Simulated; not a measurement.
# CuI: stiffness from a series of strains

```yaml
crystal:
  lattice:
    - [4.31000, 0.00000, 0.00000]
    - [-2.15500, 3.73257, 0.00000]
    - [0.00000, 0.00000, 7.09000]
  atoms:
    - { symbol: Cu, position: [0.33333, 0.66667, 0.00000] }
    - { symbol: Cu, position: [0.66667, 0.33333, 0.50000] }
    - { symbol: I, position: [0.33333, 0.66667, 0.38500] }
    - { symbol: I, position: [0.66667, 0.33333, 0.88500] }
```

Atoms are numbered in the order listed.

The cell comes from COD entry 9008867, which wasn't checked; take it as a given geometry.

No spin–orbit coupling, which matters for the heavy atoms here.

Level of theory: DFT, LDA, all-electron LAPW, scalar-relativistic.

Sampling and basis: a Γ-centred 10×10×5 k mesh, Fermi–Dirac smearing of 0.05 eV, basis error target 0.5 meV/atom, no spin polarisation.

The strain is applied along the Cartesian axes of the cell as listed (the other components stay zero). Fractional coordinates are held (clamped ions).

σ is the change of stress from the unstrained cell, whose pressure is -4.97 GPa (positive in compression); in σ tension is positive, so slopes are stress–strain coefficients at that pressure.

Only quantities that a quadratic follows smoothly over the whole series are listed; rougher ones are left out.

```
    εzz  σzz (GPa)  σxx (GPa)
-0.0200      -1.13      -0.21
-0.0100      -0.53      -0.10
 0.0000       0.00       0.00
 0.0200       0.83       0.18
```

Task: Fit the series and read off the stiffness at zero strain.

Result: Least-squares fits y = p0 + p1 x + p2 x² to the rows give σzz (GPa): p1 = 49, p2 = -370; σxx (GPa): p1 = 9.74, p2 = -39. So C33 = 49 GPa and C13 = 10 GPa, for these axes.

Task: One run, at εzz = 0.0100, is withheld. Predict its row.

Result: The fits give 0.45, 0.09; the run gave 0.45, 0.09.

Timing: 5 timed runs behind this (inputs of 4 atoms) took 2.6 to 5.3 min of wall time each (median 2.8 min), on one thread of Arm Neoverse V2. Launch command: `dft run input.yaml --threads 1 --pin off --max-ram 4096MiB --backend cpu --events-out ev --progress --plain --runs-dir out`. The hosts were shared with other jobs. The program was a development build.
